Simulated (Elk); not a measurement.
An Elk run on YbZn with settings drawn from a wide range, so not all are converged; totals and levels move with the basis, and no second program has checked them. These are results of DFT, AM05, all-electron APW+lo, Dirac cores, scalar-relativistic bands with second-variational spin-orbit coupling (Elk 11.2.3 with local patches), not measurements. Elk's input is in atomic units.

Command: `OMP_NUM_THREADS=1 elk` The run took 0.02 s on 1 thread of Arm Neoverse V1 (shared host), peak memory 0.04 GiB.

```
tasks
  0
  110
  115
  10
  21
  33
  43
  53

xctype
  30

rgkmax
  5.5

gmaxvr
  14

lmaxapw
  6

lmaxo
  6

lmaxi
  2

nrmtscf
  1

nempty
  12

epspot
  1e-06

epsengy
  1e-05

maxscl
  100

swidth
  0.0005

stype
  3

lradstp
  4

mixtype
  3

hmaxvr
  4

tforce
  .false.

spinorb
  .true.

sppath
  './'

avec
  6.94806087773 0.00000000000 0.00000000000
  0.00000000000 6.94806087773 0.00000000000
  0.00000000000 0.00000000000 6.94806087773

atoms
  2
  'Yb.in'
  1
  0.000000000000 0.000000000000 0.000000000000   0.000 0.000 0.000
  'Zn.in'
  1
  0.500000000000 0.500000000000 0.500000000000   0.000 0.000 0.000

ngridk
  9 9 9

wplot
  120 100 1
  -0.55 0.3

plot1d
  8 30
  0.0000000000 0.0000000000 0.0000000000
  0.0000000000 0.5000000000 0.0000000000
  0.5000000000 0.5000000000 0.0000000000
  0.0000000000 0.0000000000 0.0000000000
  0.5000000000 0.5000000000 0.5000000000
  0.0000000000 0.5000000000 0.0000000000
  0.5000000000 0.5000000000 0.5000000000
  0.5000000000 0.5000000000 0.0000000000

plot3d
  0 0 0
  1 0 0
  0 1 0
  0 0 1
  19 19 19
```

Muffin-tin radii in the species files: Yb 2.52, Zn 2.16 bohr.

The geometry is COD entry 1523386, unchecked; take it as a test cell. The listed cell was then made from it by scaling, straining or moving an atom.

Problem. What does the run give?

Solution. It refused before any iteration.
```
Error(init0): requested spin-polarised run with spin-unpolarised
 exchange-correlation functional
```
